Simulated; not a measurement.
# SbAsO3, one structure, two calculations

Cell: a COD entry, its atoms then relaxed with PBE in this cell.

Space group P2_1/c (No. 14); a = 4.5800, b = 13.1600, c = 6.7990 Å, β = 127.15°.

```
site  Wyckoff  site symmetry       x       y       z
  Sb       4e              1  0.3281  0.6445  0.3339
  As       4e              1  0.2331  0.9064  0.2653
  O9       4e              1  0.3747  0.7902  0.4415
 O13       4e              1  0.5366  0.5926  0.6786
 O17       4e              1  0.8593  0.8630  0.9582
```

One atom of each set is listed.

First run. Level of theory: DFT, PBE, plane waves and PAW, scalar-relativistic, 420 eV cutoff, Γ-centred 6×2×4 k-points, Fermi–Dirac smearing 0.02 eV.

```json
{"site": "Sb", "V_zz (10²¹ V/m²)": "-34.4", "η": "0.26"}
{"site": "As", "V_zz (10²¹ V/m²)": "-24.9", "η": "0.09"}
{"site": "O9", "V_zz (10²¹ V/m²)": "10.55", "η": "0.56"}
{"site": "O13", "V_zz (10²¹ V/m²)": "9.63", "η": "0.70"}
{"site": "O17", "V_zz (10²¹ V/m²)": "9.64", "η": "0.73"}
```

Second run. The same atoms and settings, except that the functional is r2SCAN and the cutoff is 500 eV.

Problem. What does the second run give?

Solution. 

```
site   V_zz     η  change of V_zz
  Sb  -36.4  0.25           -2.03
  As  -26.8  0.09           -1.84
  O9  10.93  0.56           +0.38
 O13   9.99  0.67           +0.36
 O17  10.00  0.71           +0.36
```

The largest change of V_zz is on Sb, from -34.4 to -36.4. In per cent, |V_zz| changes by +6 on Sb, +7 on As, +4 on O (all sites that start above 0.5).

Without spin–orbit coupling (the program notes it for Sb) the gradients can shift by some per cent, and by up to a factor of two, as the program warns. With these PAW files V_zz is typically within 2 to 3 % of all-electron values, but misses above 10 % occur on Sb.
For the second run: The largest force is 0.7 eV/Å, so the atoms aren't at the calculated equilibrium and relaxing them would move these values.

Of two timed runs behind this (inputs of 20 atoms), the shorter needed 3.6 min of wall time and the longer 9.8 min, on one thread of Arm Neoverse V1. Launch command: `dft run input.yaml --threads 1 --pin off --max-ram 3072MiB --backend cpu --events-out ev --progress --plain --runs-dir out`. The hosts were shared, and the program was a development build.
